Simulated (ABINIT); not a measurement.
Runs of ABINIT 10.8.3 (patched build) on BiTe3. The structure is trigonal, space group R3m (No. 160). The conventional cell has a = 4.317 Å, b = 4.317 Å, c = 24.875 Å, α = 90.00°, β = 90.00°, γ = 120.00°. Around Bi (site symmetry 3m) lie 6 Te at 3.18 to 3.22 Å. Around Te (site symmetry 3m) lie 3 Bi at 3.18 Å and 3 Te at 3.27 Å. Te (site symmetry 3m) has 3 Bi at 3.22 Å and 3 Te at 3.30 Å as nearest neighbours. Te (site symmetry 3m) is surrounded by 6 Te at 3.27 to 3.30 Å. The cell comes from a database or a generator and needn't be the stable form of this composition.

```tsv
task	level	potentials or basis	cell	k mesh	cutoff (eV)	fine-grid cutoff	cell freedom (optcell)	cutoff smearing ecutsm (Ha)	optimiser (ionmov)	force stop (Ha/bohr)	gap on the mesh (eV)	pressure (GPa)	relaxed volume (Å³/atom)	largest force (eV/Å)
band structure	PBE	JTH PAW PBE v2.0	as given	7 × 7 × 7	599	1197.3 eV	-	-	-	-	none	-0.1	-	(b)
relaxation of cell and atoms	PBEsol	JTH PAW PBE v2.0	relaxed	6 × 6 × 6	599	1197.3 eV	2	0.5	2	0.0005	none	0.0	31.55	-
band structure	r2SCAN	JTH PAW PBE v2.0	as given	7 × 7 × 7	707	1306.15 eV	-	-	-	-	none	-	-	0.19
relaxation of cell and atoms	LDA	JTH PAW LDA v2.0	relaxed	5 × 5 × 5	816	1414.99 eV	2	0.5	2	0.0005	none	0.0	(a)	0.03
```

Alike in all rows: no spin polarisation; smearing fermi-dirac 0.05 eV.

Task: Estimate the missing entries.

Result: (a) 30.97; (b) 0.07.

Caveats: spin-orbit coupling is left out, which moves the levels of the heavy elements; the PAW data sets were made with another functional, which shifts forces and pressure a little (some runs).

A k mesh can miss the band edges, and the runs leave out spin-orbit coupling on Bi, Te.

A gap of «none» marks a metal or a gap under the smearing width.

Not every run made on this cell is shown here.

Wall times with 4 atoms in the input: PBE band structure, 3.3 min; r2SCAN band structure, 16 min; LDA cell relaxation, 18 min; PBEsol cell relaxation, 28 min. They ran on 4 MPI ranks of Intel Xeon Platinum 8488C (Sapphire Rapids). Launch command: `mpirun --bind-to none -np 4 abinit run.abi > log 2>&1`. The times give a sense of scale, and aren't a controlled comparison. The hosts were shared with other jobs, which can slow a run.
